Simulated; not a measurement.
**WO3: field gradients as cell or settings change**

More tests of how the quadrupolar parameters of WO3 respond to changes of cell, atoms or settings. The cell is a computed entry of the Materials Project. Its positions were relaxed in an earlier run. Planned: atom 1 (W) moved by 0.10 Å.

Computed with an electronic-structure code (DFT, PBE, plane-wave PAW, default files, scalar-relativistic, unless a step's input says otherwise).

1 further run of the same task is left out (set aside as unsound or not needed).

### Step 1. The starting structure

The structure is tetragonal, space group P4/ncc (No. 130). The conventional cell has a = 5.237 Å, b = 5.237 Å, c = 7.899 Å, α = 90.00°, β = 90.00°, γ = 90.00°. W (site symmetry 4) has 6 O at 1.76 to 2.19 Å as nearest neighbours. O (site symmetry 2) has 2 W at 1.90 Å as nearest neighbours. Around O (site symmetry 4) lie 2 W at 1.76 to 2.19 Å.

Coordinates:

```cif
data_structure
_symmetry_space_group_name_H-M 'P 1'
_symmetry_Int_Tables_number 1
_cell_length_a 5.2366
_cell_length_b 5.2366
_cell_length_c 7.8992
_cell_angle_alpha 90.000
_cell_angle_beta 90.000
_cell_angle_gamma 90.000
_cell_volume 216.61
loop_
_atom_site_label
_atom_site_type_symbol
_atom_site_fract_x
_atom_site_fract_y
_atom_site_fract_z
_atom_site_occupancy
W1 W 0.00000 0.50000 0.21609 1
W2 W 0.00000 0.50000 0.71609 1
W3 W 0.50000 0.00000 0.28391 1
W4 W 0.50000 0.00000 0.78391 1
O1 O 0.29825 0.29825 0.75000 1
O2 O 0.79825 0.79825 0.25000 1
O3 O 0.29825 0.70175 0.25000 1
O4 O 0.20175 0.20175 0.25000 1
O5 O 0.79825 0.20175 0.75000 1
O6 O 0.70175 0.70175 0.75000 1
O7 O 0.20175 0.79825 0.75000 1
O8 O 0.70175 0.29825 0.25000 1
O9 O 0.00000 0.50000 0.99378 1
O10 O 0.50000 0.00000 0.50622 1
O11 O 0.00000 0.50000 0.49378 1
O12 O 0.50000 0.00000 0.00622 1
```

The earlier run gave: gap on the mesh 1.17 eV, largest force 0.019 eV/Å, pressure 3.1 GPa.

The printed gradients, by site:

| site | atoms | first shell | V_zz (10²¹ V/m²) | η | C_Q (MHz) |
| --- | --- | --- | --- | --- | --- |
| W | 1, 2, 3, 4 | 6 O at 1.76–2.19 Å | 17.51 | 0.00 | – |
| O5 | 5, 6, 7, 8, … | 2 W at 1.90 Å, angle 158° | 4.57 | 0.47 | -2.82 (¹⁷O) |
| O13 | 13, 14, 15, 16 | 2 W at 1.76–2.19 Å, angle 180° | 1.71 | 0.00 | -1.06 (¹⁷O) |

Conventions: |V_zz| ≥ |V_yy| ≥ |V_xx|, η = (V_xx − V_yy)/V_zz, C_Q = eQV_zz/h. Q values from Pyykkö, Mol. Phys. 116, 1328 (2018). A dash under C_Q marks elements without a common quadrupolar isotope.

### Step 2. Atom 1 (W) moved by 0.10 Å

The input, input.yaml:

```yaml
crystal:
  lattice:
    - [5.23658196, 0.0, 0.0]
    - [0.0, 5.23658196, 0.0]
    - [0.0, 0.0, 7.89915727]
  atoms:
    - { symbol: W, position: [0.0, 0.5, 0.2287485752] }
    - { symbol: W, position: [0.0, 0.5, 0.7160889969] }
    - { symbol: W, position: [0.5, 0.0, 0.2839110031] }
    - { symbol: W, position: [0.5, 0.0, 0.7839110031] }
    - { symbol: O, position: [0.2982455103, 0.2982455103, 0.75] }
    - { symbol: O, position: [0.7982455103, 0.7982455103, 0.25] }
    - { symbol: O, position: [0.2982455103, 0.7017544897, 0.25] }
    - { symbol: O, position: [0.2017544897, 0.2017544897, 0.25] }
    - { symbol: O, position: [0.7982455103, 0.2017544897, 0.75] }
    - { symbol: O, position: [0.7017544897, 0.7017544897, 0.75] }
    - { symbol: O, position: [0.2017544897, 0.7982455103, 0.75] }
    - { symbol: O, position: [0.7017544897, 0.2982455103, 0.25] }
    - { symbol: O, position: [0.0, 0.5, 0.9937815983] }
    - { symbol: O, position: [0.5, 0.0, 0.5062184017] }
    - { symbol: O, position: [0.0, 0.5, 0.4937815983] }
    - { symbol: O, position: [0.5, 0.0, 0.0062184017] }
kpoints:
  mp_grid: { grid: [4, 4, 3] }
scf:
  occupations: { method: fermi_dirac, width: 0.02 }
hamiltonian:
  xc: pbe
  pseudopotentials: { kind: paw }
output:
  forces: true
  stress: true
  populations: true
  efg: { quadrupole_moments_barn: { O: -0.02558 }, contact_densities: true }
  write_density: true
  write_potential: true
  elf: true
  volumetric_format: npy
```

On the command line:

```console
$ dft run input.yaml --threads 1 --pin off --max-ram 3072MiB --backend cpu --events-out ev --progress --plain --runs-dir out
```

What it wrote:

```text
Warning: RAYON_NUM_THREADS=1 ignored (pool sized by the plan → 1); use --threads N
W: output.efg is read without spin–orbit coupling, which moves field gradients at and beside such atoms by some per cent and up to a factor of two; PAW files take it under magnetization.noncollinear and magnetization.spin_orbit
Engine: dft, aarch64-unknown-linux-gnu
Pseudopotentials: kind: paw
Pseudopotential: W, paw, valence charge 14, recommended cutoff 420 eV (normal), W.paw
Pseudopotential: O, paw, valence charge 6, recommended cutoff 420 eV (normal), O.paw
Functional definition: PBE
  parameter kappa = 0.804
  parameter beta = 0.06672455060314922
  exchange = pbe_x(kappa = kappa, mu = beta*pi^2/3)
  correlation = pbe_c(beta = beta)
Crystal: 16 atoms, lattice volume = 216.609 Å³
Basis set: ecut = 420 eV, 4243 PW (Γ), exchange–correlation on 72×72×108 points (8 copies of the dense FFT grid, shifted against one another)
Bands: 80, of which v1, the nominal top of the filled ones, is band 64 counted from 1 (63 counted from 0)
Symmetry: 4 space group operations
Space group: P4 (ITA 75), of the structure as read, at distance tolerance 6.0e-5 Å
k-points: 12 of 48 (time reversal used)
Non-local potential: W, projectors of the file, l = 0: 3, l = 1: 2, l = 2: 2, l = 3: 1
Non-local potential: O, projectors of the file, l = 0: 2, l = 1: 2, l = 2: 1
PAW form: soft (Blöchl's): semilocal exchange-correlation on the pseudo side does not see the compensation charge
PAW one-centre angular grid: W, 590 points (default); XC on 64 Gauss nodes
PAW one-centre angular grid: O, 110 points (default); XC on 64 Gauss nodes
Initial density: superposition of atomic densities (neutral atoms: chi_scale 0, normalization atom), corrected by the library's trained network
Initial wavefunctions: pseudopotential atomic-orbital guess
Functional: x = pbe(κ = 0.804, μ = 0.2195149727645171), c = pbe(β = 0.06672455060314922)
SCF iter   1: F=—  HF=-48353.238412 eV  |F-HF|=—  |Δ(HF+E_count)|=         —  Δρ=2.99e-3  dr2=8.23e-3  ethr=1.77e-3  ⟨swp⟩=6.2  Hψ=3484  notcnv=0  defer=49
preconditioner: auto → Resta (q_TF=auto, 2.499 Å⁻¹)  ε∞=5.8  [insulator: Δε(μ)=1.029 eV  Ē_g=11.294 eV  σ=0.020 eV  W_gap=1.00  n_scr=50 (ndim 8)  ℏωp=24.7 eV  f_vac=0.173  D(μ)=0.00/eV (n_scr^D=0)  ε∞_Penn≈5.8]
SCF iter   2: F=—  HF=-48353.240298 eV  |F-HF|=—  |Δ(HF+E_count)|=   1.89e-3  Δρ=1.64e-3  dr2=2.68e-3  ethr=6.43e-6  ⟨swp⟩=2.0  Hψ=1885  notcnv=0  defer=90
SCF iter   3: F=—  HF=-48353.241269 eV  |F-HF|=—  |Δ(HF+E_count)|=   9.71e-4  Δρ=8.56e-4  dr2=1.15e-3  ethr=2.09e-6  ⟨swp⟩=2.0  Hψ=1325  notcnv=0  defer=90
SCF iter   4: F=—  HF=-48353.241359 eV  |F-HF|=—  |Δ(HF+E_count)|=   8.95e-5  Δρ=1.85e-4  dr2=7.86e-5  ethr=8.99e-7  ⟨swp⟩=2.0  Hψ=1304  notcnv=0  defer=90
SCF iter   5: F=—  HF=-48353.242190 eV  |F-HF|=—  |Δ(HF+E_count)|=   8.31e-4  Δρ=1.09e-4  dr2=2.40e-5  ethr=6.14e-8  ⟨swp⟩=2.0  Hψ=1565  notcnv=0  defer=90
SCF iter   6: F=—  HF=-48353.242193 eV  |F-HF|=—  |Δ(HF+E_count)|=   3.06e-6  Δρ=4.59e-5  dr2=5.82e-6  ethr=1.88e-8  ⟨swp⟩=2.0  Hψ=1392  notcnv=0  defer=90
SCF iter   7: F=—  HF=-48353.242194 eV  |F-HF|=—  |Δ(HF+E_count)|=   1.52e-6  Δρ=2.06e-5  dr2=1.15e-6  ethr=4.55e-9  ⟨swp⟩=2.0  Hψ=1331  notcnv=0  defer=90
SCF iter   8: F=—  HF=-48353.242195 eV  |F-HF|=—  |Δ(HF+E_count)|=   3.96e-7  Δρ=1.26e-5  dr2=4.67e-7  ethr=8.96e-10  ⟨swp⟩=2.0  Hψ=1399  notcnv=0  defer=90
SCF iter   9: F=-48353.242195 eV  HF=-48353.242195 eV  |F-HF|=1.29e-8  |Δ(HF+E_count)|=   6.90e-8  Δρ=3.34e-6  dr2=3.82e-8  ethr=7.81e-11  ⟨swp⟩=14.3  Hψ=7306  notcnv=0
SCF 1 converged in 9 iterations: F = -48353.242195 eV  dr2 = 3.82e-8
SCF converged after 9 iterations
Free energy (F): -48353.242195 eV
Harris-Foulkes:  -48353.242195 eV  (|F-HF|=1.29e-8)
Internal energy: -48353.242195 eV  (E = F + TS)
E sigma→0 (E₀):  -48353.242195 eV
Fermi energy:    6.722131 eV
--- Per-component energies (eV) ---
  E_band       = -1363.574617
  E_kinetic    = 3879.323208
  E_local      = -10546.263869  (includes V_loc(G=0)·N_el)
  E_nonlocal   = 565.993500
  E_hartree    = 3863.291556
  E_xc         = -1940.648387
  E_vxc        = -2067.275824  (∫ρ·V_xc dr)
  E_paw        = -36142.336848  (= ΣΔE_a)
  E_vpaw       = -921.956873  (= ΣTr[D̂ρ^β])
  E_aug_tail   = 0.029320  (compensation charges beyond the density's cutoff)
  E_ewald      = -8032.630675
  E_smearing   = -0.000000  (= −TS)
  E_closure    = -0.000000  (closes the sum)
  Σ components = -48353.242195   (vs F -48353.242195, Δ=0.00e0)
--- Forces (eV/Å), atoms counted from 1 ---
  atom   1  W      0.00000000    -0.00000000    -3.96132718
  atom   2  W      0.00000000    -0.00000000     1.86619305
  atom   3  W     -0.00000000    -0.00000000    -0.16278703
  atom   4  W     -0.00000000     0.00000000     0.11907007
  atom   5  O     -0.03678020     0.03798794    -0.13483859
  atom   6  O     -0.16800432     0.26072167     0.24891284
  atom   7  O      0.26072167     0.16800432     0.24891284
  atom   8  O      0.16800432    -0.26072167     0.24891284
  atom   9  O      0.03798794     0.03678020    -0.13483859
  atom  10  O      0.03678020    -0.03798794    -0.13483859
  atom  11  O     -0.03798794    -0.03678020    -0.13483859
  atom  12  O     -0.26072167    -0.16800432     0.24891284
  atom  13  O      0.00000000     0.00000000     2.22090731
  atom  14  O     -0.00000000    -0.00000000     0.02510314
  atom  15  O      0.00000000     0.00000000    -0.56328462
  atom  16  O     -0.00000000    -0.00000000    -0.00023113
  max |Σ_I F_I| component: 5.94e-5 eV/Å
--- Stress (GPa, compression-positive) ---
        3.824142      -0.000000       0.000000
        0.000000       3.824142       0.000000
        0.000000       0.000000       0.124873
  P = ⅓ Tr σ = 2.5911 GPa (25.911 kbar)
--- PAW observables at the nuclei: V_zz in 10²¹ V/m², potentials from the cell's mean, atoms counted from 1 ---
  atom   1  W  V_zz =   +23.175135   η = 0.0000   by run symmetry: allowed
            electrostatic potential = -14800.011794 V   contact ρ = 8822130.436890 e/Å³
  atom   2  W  V_zz =   +14.645109   η = 0.0000   by run symmetry: allowed
            electrostatic potential = -14799.930201 V   contact ρ = 8822141.457561 e/Å³
  atom   3  W  V_zz =   +18.322377   η = 0.0000   by run symmetry: allowed
            electrostatic potential = -14800.033033 V   contact ρ = 8822142.312784 e/Å³
  atom   4  W  V_zz =   +17.490824   η = 0.0000   by run symmetry: allowed
            electrostatic potential = -14800.029718 V   contact ρ = 8822140.503159 e/Å³
  atom   5  O  V_zz =    +4.535929   η = 0.4507   by run symmetry: allowed   C_q = -2.8056 MHz
            electrostatic potential = -623.528230 V   contact ρ = 2157.290532 e/Å³
  atom   6  O  V_zz =    +4.057662   η = 0.3838   by run symmetry: allowed   C_q = -2.5098 MHz
            electrostatic potential = -623.554489 V   contact ρ = 2157.297270 e/Å³
  atom   7  O  V_zz =    +4.057662   η = 0.3838   by run symmetry: allowed   C_q = -2.5098 MHz
            electrostatic potential = -623.554489 V   contact ρ = 2157.297270 e/Å³
  atom   8  O  V_zz =    +4.057662   η = 0.3838   by run symmetry: allowed   C_q = -2.5098 MHz
            electrostatic potential = -623.554489 V   contact ρ = 2157.297270 e/Å³
  atom   9  O  V_zz =    +4.535929   η = 0.4507   by run symmetry: allowed   C_q = -2.8056 MHz
            electrostatic potential = -623.528230 V   contact ρ = 2157.290532 e/Å³
  atom  10  O  V_zz =    +4.535929   η = 0.4507   by run symmetry: allowed   C_q = -2.8056 MHz
            electrostatic potential = -623.528230 V   contact ρ = 2157.290532 e/Å³
  atom  11  O  V_zz =    +4.535929   η = 0.4507   by run symmetry: allowed   C_q = -2.8056 MHz
            electrostatic potential = -623.528230 V   contact ρ = 2157.290532 e/Å³
  atom  12  O  V_zz =    +4.057662   η = 0.3838   by run symmetry: allowed   C_q = -2.5098 MHz
            electrostatic potential = -623.554489 V   contact ρ = 2157.297270 e/Å³
  atom  13  O  V_zz =    +3.245421   η = 0.0000   by run symmetry: allowed   C_q = -2.0074 MHz
            electrostatic potential = -623.848028 V   contact ρ = 2158.357019 e/Å³
  atom  14  O  V_zz =    +1.623165   η = 0.0000   by run symmetry: allowed   C_q = -1.0040 MHz
            electrostatic potential = -623.275973 V   contact ρ = 2158.493700 e/Å³
  atom  15  O  V_zz =    +2.341506   η = 0.0000   by run symmetry: allowed   C_q = -1.4483 MHz
            electrostatic potential = -623.100186 V   contact ρ = 2157.950410 e/Å³
  atom  16  O  V_zz =    +1.700015   η = 0.0000   by run symmetry: allowed   C_q = -1.0515 MHz
            electrostatic potential = -623.314160 V   contact ρ = 2158.522993 e/Å³
--- Band table (eV; the first three rows and the last of 12) ---
  k-point 0: bands = ["-68.3941", "-68.3181", "-68.3102", "-68.2667", "-32.7506", "-32.6943", "-32.6563", "-32.6563", "-32.6471", "-32.6056", "-32.6056", "-32.5479", "-32.5479", "-32.5149", "-32.5149", "-32.4545", "-12.1141", "-11.8831", "-11.3356", "-11.3325", "-11.2806", "-11.1677", "-10.2966", "-10.0543", "-10.0543", "-10.0290", "-10.0290", "-9.8011", "-0.6680", "-0.6134", "-0.3667", "-0.2298", "-0.0640", "0.0580", "0.6718", "0.7471", "1.0233", "1.0233", "2.3054", "2.3054", "3.0980", "3.0980", "3.1518", "3.5546", "3.5546", "3.6265", "3.6265", "3.9667", "3.9840", "3.9840", "4.0656", "4.9530", "4.9840", "4.9840", "5.0451", "5.0878", "5.4179", "5.4179", "5.4490", "5.4490", "5.8491", "5.8725", "6.1516", "6.1516", "7.2245", "7.2735", "8.0414", "8.0414", "10.1088", "10.1088", "10.6473", "10.7773", "11.2163", "11.2163", "11.4039", "11.8939", "11.8939", "12.8997", "12.9020", "13.0793"]
  k-point 1: bands = ["-68.3941", "-68.3181", "-68.3102", "-68.2667", "-32.7494", "-32.6841", "-32.6574", "-32.6563", "-32.6563", "-32.6056", "-32.6056", "-32.5478", "-32.5478", "-32.5149", "-32.5149", "-32.4558", "-12.0416", "-11.9191", "-11.3353", "-11.2809", "-11.1878", "-11.0235", "-10.5691", "-10.0523", "-10.0522", "-10.0311", "-10.0310", "-9.9811", "-0.6679", "-0.6134", "-0.2530", "-0.2295", "0.5745", "0.6820", "0.7360", "0.8444", "1.2335", "1.2656", "1.8583", "1.9506", "2.2976", "2.9046", "3.0424", "3.1991", "3.4686", "3.4990", "3.6773", "3.6882", "3.9998", "4.0500", "4.1856", "4.6042", "4.9801", "5.0630", "5.1324", "5.2821", "5.4256", "5.4319", "5.4438", "5.4623", "5.8528", "5.8735", "5.9124", "6.0171", "7.2242", "7.2732", "8.5921", "8.6197", "9.6210", "9.6790", "10.6472", "10.7773", "11.2535", "11.3170", "11.6298", "11.6701", "12.5063", "12.9015", "13.1157", "13.5909"]
  k-point 2: bands = ["-68.3941", "-68.3181", "-68.3102", "-68.2668", "-32.7508", "-32.6947", "-32.6526", "-32.6480", "-32.6426", "-32.5941", "-32.5939", "-32.5563", "-32.5563", "-32.5271", "-32.5269", "-32.4543", "-11.9212", "-11.6566", "-11.3651", "-11.1753", "-11.1286", "-11.1260", "-10.3718", "-10.3492", "-10.2839", "-10.2682", "-10.2525", "-9.7970", "-0.2186", "-0.1253", "-0.0868", "-0.0861", "0.2932", "0.4225", "1.0484", "1.1428", "1.1587", "1.2287", "2.1420", "2.1625", "2.6306", "2.7051", "2.9537", "3.0059", "3.1022", "3.1631", "3.2850", "3.8277", "3.9372", "3.9939", "4.1885", "4.2248", "4.5701", "4.7068", "4.7988", "4.8382", "4.9594", "5.3134", "5.3471", "5.4432", "5.8231", "5.8345", "6.0668", "6.1374", "8.2404", "8.3708", "8.5039", "8.6896", "10.1473", "10.2290", "10.6631", "10.7692", "10.8394", "11.0933", "11.5437", "11.6738", "11.8079", "12.7852", "13.3298", "13.5480"]
  k-point 11: bands = ["-68.3941", "-68.3181", "-68.3102", "-68.2668", "-32.7493", "-32.6840", "-32.6597", "-32.6597", "-32.6574", "-32.6100", "-32.6100", "-32.5451", "-32.5451", "-32.5112", "-32.5112", "-32.4559", "-11.6424", "-11.6396", "-11.5277", "-11.5126", "-11.1153", "-10.9832", "-10.5594", "-10.1735", "-10.1735", "-10.1517", "-10.1517", "-9.9761", "-0.5835", "-0.5377", "-0.5234", "-0.5218", "0.6938", "0.7115", "1.1404", "1.1416", "1.8757", "1.8792", "2.4919", "2.7491", "2.9489", "2.9928", "3.0026", "3.0300", "3.1533", "3.1648", "3.7542", "3.7589", "3.9947", "4.0100", "4.0837", "4.1281", "4.1786", "4.2030", "4.2902", "4.3276", "4.6965", "4.7177", "4.8816", "4.9636", "5.1953", "5.2029", "5.9460", "5.9473", "8.6497", "8.6511", "9.7613", "9.7631", "10.0996", "10.1112", "10.1432", "10.3033", "11.2080", "11.2086", "11.6258", "11.6261", "12.7251", "12.7803", "13.4472", "13.5383"]
--- Löwdin populations: 16 sites ---
  site symbol       q [e]
     0      W     12.1233
     1      W     12.0973
     2      W     12.1110
     3      W     12.1083
     4      O      6.5956
     5      O      6.5944
     6      O      6.5944
     7      O      6.5944
     8      O      6.5956
     9      O      6.5956
    10      O      6.5956
    11      O      6.5944
    12      O      6.5859
    13      O      6.5334
    14      O      6.5412
    15      O      6.5235
  spilling = 0.004812 (of n_electrons = 128.000000)
```

Run time: 55 s. Hardware: 1 thread of Arm Neoverse N1, shared host; peak memory 0.49 GiB.

State: gap on the mesh 1.02 eV, largest force 3.961 eV/Å, pressure 2.6 GPa.

What changed since step 1 (V_zz in 10²¹ V/m²):

```csv
site,atoms,"V_zz, PBE relaxed","V_zz, moved","η, PBE relaxed","η, moved"
W,1,17.51,23.2,0.00,0.00
W,2,17.51,14.65,0.00,0.00
W,3,17.51,18.32,0.00,0.00
W,4,17.51,17.49,0.00,0.00
O5,"5, 9, 10, …",4.57,4.54,0.47,0.45
O5,"6, 7, 8, …",4.57,4.06,0.47,0.38
O13,13,1.71,3.25,0.00,0.00
O13,14,1.71,1.62,0.00,0.00
O13,15,1.71,2.34,0.00,0.00
O13,16,1.71,1.70,0.00,0.00
```

The sizes of the gradients above 0.15 moved by 8 % in the median, 90 % at the site that moves most (small gradients counted from 0.15; O13, 1.71 to 3.25).

Density in a lattice plane of the grid's cell (edges 5.24 and 7.90 Å, at 0.000 of the third edge), which holds W and O.

Values in e/Å³, 12 rows by 8 columns:
```
0.01 0.02 0.08 0.60 1.89 0.60 0.08 0.02
0.03 0.08 0.19 1.95 4.97 1.95 0.19 0.08
0.05 0.15 0.33 2.47 5.20 2.47 0.33 0.15
0.03 0.07 0.13 0.32 0.99 0.32 0.13 0.07
0.01 0.01 0.05 0.50 2.05 0.50 0.05 0.01
0.00 0.01 0.07 1.47 7.49 1.47 0.07 0.01
0.01 0.02 0.08 0.60 1.89 0.60 0.08 0.02
0.03 0.08 0.19 1.95 4.97 1.95 0.19 0.08
0.05 0.15 0.33 2.47 5.20 2.47 0.33 0.15
0.03 0.07 0.13 0.32 0.99 0.32 0.13 0.07
0.01 0.01 0.05 0.50 2.05 0.50 0.05 0.01
0.00 0.01 0.07 1.47 7.48 1.47 0.07 0.01
```
Columns run along the first of these edges and rows up along the second, over one cell in 8 and 12 even steps from the bottom left corner. Atoms in the plane (fractional): W at (0.50, 0.28), W at (0.50, 0.78), O at (0.50, 0.51), O at (0.50, 0.01).

ELF in the same plane.

Ten even steps from ' ' (0.00) to '@' (0.81):
```
        ..**@@@@@@@@@@**..      
          ::----==----::        
    ........++%%%%%%++........  
    ::--::::%%++  ++%%::::--::  
  ..--==--::####==####::--==--..
    ::--::..--%%@@%%--..::--::  
    ......  ..........  ......  
          ..++@@@@@@++..        
        ..**@@@@@@@@@@**..      
        --##@@##--##@@##--      
        ..**@@@@@@@@@@**..      
          ::----==----::        
    ........++%%%%%%++........  
    ::--::::%%++  ++%%::::--::  
  ..--==--::####==####::--==--..
    ::--::..--%%@@%%--..::--::  
    ......  ..........  ......  
          ..++@@@@@@++..        
        ..**@@@@@@@@@@**..      
        --##@@##--##@@##--      
```
Columns run along the first of these edges and rows up along the second, over one cell in 16 and 20 even steps from the bottom left corner. Atoms in the plane (fractional): W at (0.50, 0.28), W at (0.50, 0.78), O at (0.50, 0.51), O at (0.50, 0.01).

Both are smooth fields of the valence electrons: close to the nuclei they are not physical.

The highest ELF values outside the cores: 0.85 in the shell around O, 0.6 Å from O; 0.84 beside O, off the lines to its neighbours, 0.6 Å from O.

### Step 3. Simulated spectra, from step 2

These are for the changed cell of step 2 (atom 1 (W) moved by 0.10 Å, ions not relaxed; gap on the mesh 1.02 eV, largest force 3.961 eV/Å, pressure 2.6 GPa).

¹⁷O (I = 5/2, Q = -25.58 mb) at 9.40 T, Larmor frequency 54.3 MHz. Second-order quadrupolar shifts of the central transition; chemical shifts are not computed, so all sites share one zero.

```csv
site,count,C_Q (MHz),η,ν_Q (MHz),δ_QIS (ppm)
O5,4,-2.81,0.45,0.421,-17.1
O6,4,-2.51,0.38,0.376,-13.5
O13,1,-2.01,0.00,0.301,-8.2
O14,1,-1.00,0.00,0.151,-2.1
O15,1,-1.45,0.00,0.217,-4.3
O16,1,-1.05,0.00,0.158,-2.3
```

¹⁷O central transition, static powder:

(kHz, intensity): (-4.5, 1), (-3.9, 8), (-3.4, 11), (-2.9, 23), (-2.3, 27), (-1.8, 37), (-1.3, 53), (-0.8, 54), (-0.2, 100), (0.3, 68), (0.8, 45), (1.3, 28), (1.9, 9), (2.4, 1)

### Step 4. Outcome

```
                                          quantity                                                                                                       value
                                    state (step 1)                                         gap on the mesh 1.17 eV, largest force 0.019 eV/Å, pressure 3.1 GPa
                  V_zz by site, step 1 (10²¹ V/m²)                                                                                  W 17.51, O5 4.57, O13 1.71
                       largest C_Q in size, step 1                                                                                         2.82 MHz, ¹⁷O at O5
step 2 (atom 1 (W) moved by 0.10 Å) against step 1  8 % in the median, 90 % at the site that moves most (small gradients counted from 0.15; O13, 1.71 to 3.25)
```

What this shows: Site W (6 O at 1.76–2.19 Å) carries the largest gradient. Against step 1, step 2 (atom 1 (W) moved by 0.10 Å) moves the gradients by up to 90 % at the worst site (8 % in the median). For step 2: at 9.40 T the ¹⁷O line of the largest coupling listed spans about 2.2 kHz under magic-angle spinning and 6.4 kHz static, from the quadrupolar part alone (no shift anisotropy). The gap, too, lacks spin–orbit coupling.

These are semilocal Kohn-Sham gaps, which aren't the measured quantity. Such gaps usually fall short of the measured ones.
